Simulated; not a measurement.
Layered crystal of PbI2, relaxed:

Space group P6_3mc (No. 186). a = 4.553 Å, b = 4.553 Å, c = 28.009 Å, α = 90.00°, β = 90.00°, γ = 120.00°
```tsv
atom	site	symmetry	x	y	z
I	2b	3m.	0.3333	0.6667	0.1826
I	2a	3m.	0.0000	0.0000	0.8179
I	2a	3m.	0.0000	0.0000	0.0674
I	2b	3m.	0.6667	0.3333	0.9321
Pb	2b	3m.	0.3333	0.6667	0.7502
Pb	2b	3m.	0.3333	0.6667	0.9998
```

These are results of DFT PBE+D3(BJ), scalar-relativistic, plane waves, PAW, not measurements. Cutoff 420 eV; k points 9×9×1 on the computed 12-atom cell (Γ-centred); Gaussian smearing, width 0.02 eV; no spin polarisation.

Q: What does it cost to take out one layer and relax it free-standing?

A: 12.6 meV/Å² (75 meV/atom). The layer's area changes by 0.0 %. The gap on the mesh goes from 2.19 eV to 2.61 eV. The layer, isolated along c and on a 6×6×1 mesh:

```yaml
crystal:
  lattice:
    - [4.55186, 0.00000, 0.00000]
    - [-2.27593, 3.94203, 0.00000]
    - [0.00000, 0.00000, 33.57691]
  periodic: [true, true, false]
  atoms:
    - { symbol: I, position: [0.33333, 0.66667, 0.44327] }
    - { symbol: Pb, position: [0.66667, 0.33333, 0.50000] }
    - { symbol: I, position: [0.00000, 0.00000, 0.55673] }
```

Gaps are read on the k meshes alone.

Spin-orbit coupling is left out, which matters for the bands of heavy elements. PbI2 comes from a database of computed cells and wasn't matched to a measured crystal.

Of the 12.6 meV/Å², the D3 dispersion term gives 14.4 and the semilocal functional -1.8: the layers are held by dispersion, and the functional alone gives no binding at this distance. The gap widens because the bands lose their dispersion across the layers.

Separating the layers costs little because each one ends in filled-shell iodide, with the polar Pb–I bonds confined within the layer. Iodide is large and highly polarisable, which favours dispersion attraction, while overlap between the facing filled shells gives Pauli repulsion, consistent with the small negative semilocal term. The unchanged area fits this picture: neighbouring layers scarcely perturb the in-plane bonding.

The electronic structure is more sensitive. The upper valence band of PbI2 is mainly I 5p with an antibonding Pb 6s admixture, and the lower conduction band is mainly Pb 6p. Out-of-plane iodine p orbitals overlap across the gap between layers, so the rise from 2.19 to 2.61 eV probably owes much to the valence edge moving down once that overlap is lost. The increase can't be read as the shift in the optical gap, since weaker screening in an isolated layer raises both the quasiparticle gap and the exciton binding energy, with partly cancelling effects on absorption.

Run times: of two of the runs behind this (PBE+D3(BJ) cell relaxation; inputs of 3 to 12 atoms), the shorter needed 8.2 s of wall time and the longer 1.7 min, on 4 threads of Intel Xeon Platinum 8488C (Sapphire Rapids). Launch command: `dft run input.yaml --threads 4 --pin off --max-ram 10240MiB --backend cpu --events-out ev --progress --plain --runs-dir out`. The hosts were shared with other jobs. The program was a development build.
